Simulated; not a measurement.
**Charge transition levels of the S on the Mo site in MoS$_{2}$, term by term**

The calculation used an electronic-structure code, DFT PBE+D3(BJ), scalar-relativistic, plane waves, PAW. Settings: 420 eV cutoff, 2×2×2 k-mesh, shifted by half a step, Gaussian smearing of 0.01 eV, collinear spin in charge +1, -1 alone.

Host crystal, relaxed:

```
Mo S
1.0
     3.14950    0.00000    0.00000
    -1.57475    2.72755    0.00000
     0.00000    0.00000    6.64571
Mo S
1 2
Direct
  0.00000 0.00000 0.00000
  0.33333 0.66667 0.23576
  0.33333 0.66667 0.76424
```

The S on the Mo site was set at (0.000, 0.000, 0.000) of the host cell, in a supercell of 36 sites (685 Å³), relaxed at fixed cell in each charge q, from a start with the atoms near it displaced at random. In charges +1, 0, -1 some atom moved by up to 0.7 Å, so the relaxed defect can differ in kind from the start: near the site, 6 S at 2.40 Å became 4 S at 2.29 Å, 2 Mo at 2.61 Å (charge +1); 4 S at 2.29 Å, 2 Mo at 2.60 Å (charge 0); 4 S at 2.29 Å, 2 Mo at 2.60 Å (charge -1). The host's Kohn–Sham gap is 1.20 eV and its static dielectric constant 11.0 (mean). For each charge: the supercell's free energy over the neutral one with q electrons exchanged at the valence band top, F(q) − F(0) + qE_v; the image-charge term; and the term that aligns the potential far from the defect with the host's.

```csv
q,F(q) − F(0) + qE_v (eV),image charge (eV),alignment (eV)
+1,0.334,0.238,-0.365
0,0.000,0.000,0.000
-1,0.206,0.238,0.212
```

**Question.** Add the terms and find the levels between neighbouring charges, ε(q/q′) = [A(q′) − A(q)]/(q − q′), with and without the two corrections.

**Answer.** A(q): 0.207 eV for +1, 0.000 eV for 0, 0.657 eV for -1.
```csv
level,corrected (eV over E_v),uncorrected (eV)
(+1/0),-0.21,-0.33
(0/-1),0.66,0.21
```

As a check, a point charge in a simple cubic cell of this volume has q²αe²/(2εL) = 0.211 q² eV (e² = 14.40 eV Å, α = 2.837, L = 8.82 Å); the shape of the real cell and the anisotropy of ε can change it somewhat. The term grows as q², so it pushes donor levels down and acceptor levels up.

**Question.** Which of these charges is lowest with the Fermi level at the valence band top, at mid-gap and at the conduction band bottom?

**Answer.** The line A(q) + qE_F that lies lowest gives the charge: 0 at E_F = 0.00 eV, 0 at E_F = 0.60 eV, -1 at E_F = 1.20 eV. (+1/0) falls outside this Kohn–Sham gap, so the change of charge isn't reached within it; the real gap is usually wider and may hold a localised level, while a level that comes from a carrier in the host's bands only marks the band edge and moves with it. In charge +1 the cell has partly filled levels, from a carrier spread over the host's bands, a defect level that the small cell broadens into a band, or a degenerate defect level, so the levels beside it are doubtful. In charge +1 the extra carrier may sit in the host's bands, sampled away from their edge; a term of -0.21 eV would put the level beside it at that edge (it also undoes corrections that don't apply to a spread carrier) and isn't included above. Charges beyond those computed could lie lower near the band edges.

**Question.** The neutral defect forms at 6.01 eV with atoms taken from and returned to the elements. What are the formation energies at those three Fermi levels, and what share of sites would hold the defect at 1200 K with E_F at mid-gap, if the host still stood at that temperature?

**Answer.** E_f = E_f(0) + A(q) + qE_F = 6.01, 6.01, 5.47 eV. In the dilute limit the share is exp(−E_f/k_BT) = exp(−6.012/0.1034) = 5.6×10⁻²⁶, leaving out degeneracy and vibrational entropy. Both elements stand at their elemental potentials, a limit that the host or competing compounds often put out of reach. The small cell and the narrow Kohn–Sham gap leave errors of tenths of an eV or more, which change the share by orders of magnitude.

This form isn't the usual stable structure of the compound.

Wall time of the runs with 36 atoms in the input, where recorded: PBE+D3(BJ) single point, 5.1 s on 4 threads of AMD EPYC 9R45 (Zen 5); PBE+D3(BJ) relaxation (3 runs), 8.2 to 8.9 min each on 4 threads of Intel Xeon at 2.5 GHz (Skylake/Cascade Lake). Launch command: `dft run input.yaml --threads 4 --pin off --max-ram 10240MiB --backend cpu --events-out ev --progress --plain --runs-dir out`. The times give a sense of scale, and aren't a controlled comparison. The machines were shared, and the program was a development build.
